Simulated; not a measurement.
# Cd2SeS under changes of volume

One of the cells (28.023 Å³/atom); the others are scaled copies at fixed shape and fractional positions:

```
Cd Se S
1.0
     4.29765    0.00000    0.00000
    -2.14883    3.72188    0.00000
     0.00000    0.00000    7.00787
Cd Se S
2 1 1
Direct
  0.33333 0.66667 0.00964
  0.00000 0.00000 0.49023
  0.33333 0.66667 0.62575
  0.00000 0.00000 0.12238
```

The cell comes from a database or a generator and needn't be the stable form of this composition.

| Quantity | Value |
| --- | --- |
| Program | unnamed code |
| Functional | LDA |
| Potentials or basis | built-in PAW |
| Cutoff | 420 eV (not typed: the program's choice for these potentials) |
| k mesh | 6 × 6 × 3 |
| Occupations | fermi-dirac, width 0.05 eV |
| Spin | no spin polarisation |

```csv
volume (Å³/atom),energy over the lowest point (meV/atom),pressure (GPa),gap on the mesh (eV),largest force (eV/Å)
26.342,0.00,-2.0,0.55,0.046
26.902,8.83,-3.0,0.50,0.036
27.463,21.17,-4.0,0.45,0.028
28.023,36.59,-4.8,0.41,0.024
28.584,54.73,-5.5,0.37,0.035
29.144,?,?,?,?
29.705,97.88,-6.7,0.29,0.058
```

What does the run at 29.144 Å³/atom give?

Energy over the lowest point 75.25 meV/atom; pressure -6.2 GPa; gap on the mesh 0.33 eV; largest force 0.046 eV/Å.

Worked out: A Birch-Murnaghan fit of order 3 (a polynomial in V^(-2/3)) to the other rows has no minimum within the range. It gives 75.24 meV/atom at 29.144 Å³/atom, against the run's 75.25, and -dE/dV = -6.2 GPa, against -6.2. A straight line through the other rows of the gap, of slope -2.15 eV per unit of ln V (its deformation potential), gives 0.33 eV, against the run's 0.33.

Energies are extrapolated to zero smearing.

Caveats: odd divisions of the mesh miss points on the zone boundary, where band edges often lie, so the gap on the mesh can be too wide; the PAW data sets come from PBE, with cores solved anew for the run's functional, which leaves a small shift of forces and pressure.

Spin-orbit coupling on Cd, Se is left out.

Cost: 7 timed runs behind this (LDA single point; inputs of 4 atoms) took 3.2 to 5.1 s of wall time each (median 4 s), on one thread of Intel Xeon at 2.3 GHz. Launch command: `dft run input.yaml --threads 1 --pin off --max-ram 3584MiB --backend cpu --events-out ev --progress --plain --runs-dir out`. The hosts were shared, so the times are rough. The program was a development build.
